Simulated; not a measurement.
CrTe2, 3 atoms in the cell. It takes space group P-3m1 (No. 164, trigonal). Conventional cell: a = 3.863 Å, b = 3.863 Å, c = 6.200 Å, α = 90.00°, β = 90.00°, γ = 120.00°. Around Te (site symmetry 3m) lie 3 Cr at 2.71 Å. Cr (site symmetry -3m) has 6 Te at 2.71 Å as nearest neighbours. The cell is a database's computed one.

```yaml
Program: an electronic-structure code
Task: single point
Functional: r2SCAN50
Potentials_or_basis: built-in PAW
Cutoff: "500 eV (not typed: the program's choice for these potentials)"
k_mesh: 4 × 4 × 3
Occupations: fermi-dirac, width 0.05 eV
Spin: collinear spin, ferromagnetic start
Starting_moments: "[0.0, 0.0, 3.0] μB"
```

Hardware: 1 × NVIDIA H100 80GB HBM3 with 2 threads of AMD EPYC 7R13 Processor (Zen 3) (shared host).

Estimate the wall time of this run.

It took 36 s on 1 × NVIDIA H100 80GB HBM3 with 2 threads of AMD EPYC 7R13 Processor (Zen 3), on a shared host, peak memory 2.3 GiB. Counts: scf iterations 73, plane waves 2009, k points 9, bands 30.
